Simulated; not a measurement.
Response of GaAs to small distortions

```xyz
2
Lattice="0.0000 2.8268 2.8268 2.8268 0.0000 2.8268 2.8268 2.8268 0.0000" Properties=species:S:1:pos:R:3 pbc="T T T"
Ga    0.0000    0.0000    0.0000
As    4.2403    4.2403    4.2403
```

Atoms are numbered in the order listed.

Conventional cell: a = 5.654 Å, b = 5.654 Å, c = 5.654 Å, α = 90.00°, β = 90.00°, γ = 90.00°. Around Ga (atom 1) lie 4 As at 2.45 Å. As (atom 2) has 4 Ga at 2.45 Å as nearest neighbours.

The cell is COD entry 9008845, as deposited and not checked against the literature; nothing was relaxed.

Theory: DFT, LDA, all-electron PAW with datasets made for the crystal, scalar-relativistic.

The runs use a Γ-centred 11×11×11 k mesh, Fermi–Dirac smearing of 0.05 eV, cutoff 220 eV (chosen by the program for this cell), no spin polarisation.

The unchanged cell is at -1.85 GPa.

Semilocal functionals give too small gaps.

x, y and z are the Cartesian axes of the cell as listed; fractional coordinates follow a strain, and an engineering shear is twice the off-diagonal strain component.

Vzz stands for the principal value of largest size of the field-gradient tensor, whatever its axis.

**Question.** With this change (equal xy, yz and zx engineering shear strains of -3 %), what becomes of the energy and stress and forces and field gradients?

**Answer.** Energy change +15 meV/atom; stress change (xx, yy, zz, yz, xz, xy) 0.30, 0.30, 0.30, 2.36, 2.36, 2.36 GPa, compression positive; change of the force on Ga1 (0.242, 0.242, 0.242) eV/Å; Vzz in 10²¹ V/m²: Ga1 0 → -2.55 (η = 0.00), As2 0 → -2.58 (η = 0.00).

**Question.** With this change (equal xy, yz and zx engineering shear strains of -1 %), what becomes of the energy and stress and forces and field gradients?

**Answer.** Energy change +2 meV/atom; stress change (xx, yy, zz, yz, xz, xy) 0.03, 0.03, 0.03, 0.75, 0.75, 0.75 GPa, compression positive; change of the force on Ga1 (0.071, 0.071, 0.071) eV/Å; Vzz in 10²¹ V/m²: Ga1 0 → -0.85 (η = 0.00), As2 0 → -0.85 (η = 0.00).

With equal xy, yz and zx engineering shear strains of +2 %: energy change +6 meV/atom; stress change (xx, yy, zz, yz, xz, xy) 0.13, 0.13, 0.13, -1.40, -1.40, -1.40 GPa, compression positive; change of the force on Ga1 (-0.115, -0.115, -0.115) eV/Å; Vzz in 10²¹ V/m²: Ga1 0 → 1.71 (η = 0.00), As2 0 → 1.69 (η = 0.00).

**Question.** With this change (equal xy, yz and zx engineering shear strains of -2 %), what becomes of the energy and stress and forces and field gradients?

**Answer.** Energy change +6 meV/atom; stress change (xx, yy, zz, yz, xz, xy) 0.13, 0.13, 0.13, 1.54, 1.54, 1.54 GPa, compression positive; change of the force on Ga1 (0.151, 0.151, 0.151) eV/Å; Vzz in 10²¹ V/m²: Ga1 0 → -1.70 (η = 0.00), As2 0 → -1.71 (η = 0.00).

**Question.** With this change (equal xy, yz and zx engineering shear strains of +1 %), what becomes of the energy and stress and forces and field gradients?

**Answer.** Energy change +1 meV/atom; stress change (xx, yy, zz, yz, xz, xy) 0.03, 0.03, 0.03, -0.71, -0.71, -0.71 GPa, compression positive; change of the force on Ga1 (-0.061, -0.061, -0.061) eV/Å; Vzz in 10²¹ V/m²: Ga1 0 → 0.85 (η = 0.00), As2 0 → 0.85 (η = 0.00).

**Question.** With this change (equal xy, yz and zx engineering shear strains of +3 %), what becomes of the energy and stress and forces and field gradients?

**Answer.** Energy change +13 meV/atom; stress change (xx, yy, zz, yz, xz, xy) 0.28, 0.28, 0.28, -2.05, -2.05, -2.05 GPa, compression positive; change of the force on Ga1 (-0.160, -0.160, -0.160) eV/Å; Vzz in 10²¹ V/m²: Ga1 0 → 2.56 (η = 0.00), As2 0 → 2.52 (η = 0.00).

Run times: 7 timed runs behind this (inputs of 2 atoms) took 13 to 14 s of wall time each (median 13 s), on one thread of Arm Neoverse V2 or Intel Xeon 6975P-C (Granite Rapids). Launch command: `dft run input.yaml --threads 1 --pin off --max-ram 3072MiB --backend cpu --events-out ev --progress --plain --runs-dir out`. The hosts were shared, and the program was a development build.
